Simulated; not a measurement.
**An input for SiC with yttrium replacing C**

```yaml
crystal:
  lattice:
    - [6.152, 0.0, 0.0]
    - [-4.614, 7.991682426, 0.0]
    - [0.0, 0.0, 10.096]
  atoms:
    - { symbol: Si, position: [0.1308542884, 0.211326848, -0.0098646469], spin: 2.0 }
    - { symbol: Si, position: [0.150994948, 0.2170292849, 0.49973047] }
    - { symbol: Si, position: [0.1601712172, 0.5513742948, -0.001959904] }
    - { symbol: Si, position: [0.1574627961, 0.5533453197, 0.5058101434] }
    - { symbol: Si, position: [0.1598887053, 0.8875866029, -0.0009641806] }
    - { symbol: Si, position: [0.1573446439, 0.8861556249, 0.5067088253] }
    - { symbol: Si, position: [0.6546372798, 0.2190111833, -0.0021163429] }
    - { symbol: Si, position: [0.6610741777, 0.2220869225, 0.5061053201] }
    - { symbol: Si, position: [0.6611767244, 0.5535756936, -0.0001769995] }
    - { symbol: Si, position: [0.6684370543, 0.5562003447, 0.5050313433] }
    - { symbol: Si, position: [0.6572509934, 0.8861879209, -0.0030189273] }
    - { symbol: Si, position: [0.6542747475, 0.8839683789, 0.5018714745] }
    - { symbol: Si, position: [0.4133003566, 0.0485067696, 0.2809380699] }
    - { symbol: Si, position: [0.3257813174, 0.1099717587, 0.7510675408] }
    - { symbol: Si, position: [0.4193157965, 0.5631613612, 0.2844558941] }
    - { symbol: Si, position: [0.3284528353, 0.4423452515, 0.7501223355] }
    - { symbol: Si, position: [0.3349633873, 0.7733659227, 0.2499202762] }
    - { symbol: Si, position: [0.3263995888, 0.7754993928, 0.7521001661] }
    - { symbol: Si, position: [0.8332112716, 0.1062258525, 0.2510427864] }
    - { symbol: Si, position: [0.8204353277, 0.107182015, 0.7449910315] }
    - { symbol: Si, position: [0.8477695592, 0.4467501081, 0.2517750499] }
    - { symbol: Si, position: [0.8269453205, 0.4425578347, 0.7529390943] }
    - { symbol: Si, position: [0.8373748002, 0.7854541107, 0.251181598] }
    - { symbol: Si, position: [0.8262523439, 0.7759553339, 0.7518548799] }
    - { symbol: "Y", position: [0.3273686134, 0.277638845, 0.224492806], spin: 1.0 }
    - { symbol: C, position: [0.1593900062, 0.2202044279, 0.6864860918] }
    - { symbol: C, position: [0.1613819601, 0.5501896626, 0.1821160368] }
    - { symbol: C, position: [0.1591143473, 0.5528932805, 0.6907877115] }
    - { symbol: C, position: [0.1621293424, 0.88566299, 0.1836761422] }
    - { symbol: C, position: [0.1601516815, 0.8874603828, 0.6914642356] }
    - { symbol: C, position: [0.6708654385, 0.2254903442, 0.1859720013] }
    - { symbol: C, position: [0.6584625789, 0.2227590252, 0.6893839174] }
    - { symbol: C, position: [0.6815380581, 0.5594513391, 0.1877755066] }
    - { symbol: C, position: [0.663256433, 0.5542360809, 0.6898708903] }
    - { symbol: C, position: [0.665824994, 0.8886146698, 0.180721199] }
    - { symbol: C, position: [0.6571930613, 0.8838658199, 0.6877301919] }
    - { symbol: C, position: [0.3283792348, 0.1093290037, 0.4392459321] }
    - { symbol: C, position: [0.3207160107, 0.1087833847, 0.9371309179] }
    - { symbol: C, position: [0.3303619999, 0.4434769068, 0.4415130063] }
    - { symbol: C, position: [0.3267336688, 0.441342455, 0.9365693061] }
    - { symbol: C, position: [0.3200314137, 0.7745454961, 0.440015856] }
    - { symbol: C, position: [0.3232002506, 0.7736714281, 0.9376742658] }
    - { symbol: C, position: [0.8153761716, 0.1056702584, 0.4448222078] }
    - { symbol: C, position: [0.8064771252, 0.1034162673, 0.927899686] }
    - { symbol: C, position: [0.828264277, 0.4418506817, 0.4389658625] }
    - { symbol: C, position: [0.8260318057, 0.4415868848, 0.9386236282] }
    - { symbol: C, position: [0.8304460713, 0.778498166, 0.4398567542] }
    - { symbol: C, position: [0.8252919257, 0.77515571, 0.937660549] }
kpoints:
  mp_grid: { grid: [4, 3, 2] }
scf:
  occupations: { method: fermi_dirac, width: 0.01 }
  max_iter: 75
hamiltonian:
  xc: pbe
  pseudopotentials: { kind: paw }
output:
  forces: true
  stress: true
  populations: true
  efg: { contact_densities: true }
```

```sh
dft run input.yaml --threads 4 --pin off --max-ram 10240MiB --backend cpu --events-out ev --progress --plain --runs-dir out
```

(1) What happens when this input is run?

Results:

(1) The input was rejected before any iteration. The input holds a moment without spin polarisation. The program says:

```
Error: inconsistent input (magnetization.spin_polarized): false but per-atom `spin:`, `per_species`, `initial_magnetization`, `magnetic_field`, or `spin_locking` is set
```

Against a sound input the change was `magnetization`: {spin_polarized: true} → not typed; `crystal.atoms[0].spin`: not typed → 2.0; `scf.max_iter`: not typed → 75.

With the sound settings the run converges and gives V_zz (10²¹ V/m²) Si1 -4.79 (η 0.55), Si2 2.06 (η 0.28), Si3 0.55 (η 0.77), Si4 1.44 (η 0.59), Si5 -0.38 (η 0.43), Si6 1.80 (η 0.25), among others; a site carries the number of its first atom in the input. These hold for the positions as typed, which a relaxation reached. The defect repeats with the cell of 48 atoms, so it feels its images: sites between two images don't show the values beside a lone defect, and zeros or small values of η there can come from the images' arrangement. C and Si carry a gradient in the pure host already, so the values there aren't the defect's effect alone. The centre was started off its lattice site, so that it could distort. The defect cell has no gap above 0.1 eV on its mesh, so the values can hang on the smearing and the k-mesh. Without spin–orbit coupling (the program notes it for Y) the gradients can shift by some per cent, and by up to a factor of two as the program warns. The cell keeps the host's lattice, and with the defect in it the PBE pressure is 12 GPa. The start moments die out, and the run ends without spin.
